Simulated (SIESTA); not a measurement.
Runs of SIESTA 5.4.2 on SiO2. It takes space group P4_2/mnm (No. 136, tetragonal). The conventional cell has a = 4.233 Å, b = 4.233 Å, c = 2.693 Å, α = 90.00°, β = 90.00°, γ = 90.00°. Around Si (site symmetry mmm) lie 6 O at 1.78 to 1.84 Å. O (site symmetry m2m) has 3 Si at 1.78 to 1.84 Å as nearest neighbours. The cell comes from a database or a generator and needn't be the stable form of this composition.

```tsv
task	level	potentials or basis	k mesh	mesh quality	gap on the mesh (eV)	pressure (GPa)	largest force (eV/Å)
band structure	LDA	PseudoDojo 0.4 standard (LDA files), DZP (energy shift 0.003 Ry)	6 × 6 × 10	not flagged	4.95	-12.4	0.11
band structure	vdW-DF-cx	PseudoDojo 0.4 standard (PBE files), DZP (energy shift 0.003 Ry)	6 × 6 × 10	not flagged	4.98	-1.1	0.08
band structure	BLYP	PseudoDojo 0.4 standard (PBE files), DZP (energy shift 0.003 Ry)	6 × 6 × 10	not flagged	(b)	9.8	(a)
band structure	AM05	PseudoDojo 0.4 standard (PBEsol files), DZP (energy shift 0.003 Ry)	6 × 6 × 10	not flagged	4.89	(c)	0.02
```

Alike in all rows: no spin polarisation; cell as given; smearing fermi-dirac 0.05 eV; grid cutoff 800 Ry; energy shift 0.003 Ry.

Q: Fill in the values left out.

A: (a) 0.06; (b) 5.17; (c) -4.4.

Caveats: the basis of atomic orbitals isn't converged, which shifts pressures, moduli and gaps; the potentials were made for another functional, which shifts forces and pressure (some runs).

Wall time of the runs with 6 atoms in the input: BLYP band structure, 3.6 min; AM05 band structure, 4.3 min; vdW-DF-cx band structure, 5.5 min; LDA band structure, 6.3 min. They ran on one thread of AMD EPYC 7R43 (Zen 3) or Intel Xeon at 2.5 GHz (Skylake/Cascade Lake). Launch command of the longest: `siesta < SiO2.fdf > SiO2.out 2>&1`. Each time covers all that its run computed. The hosts were shared, so the times are rough.
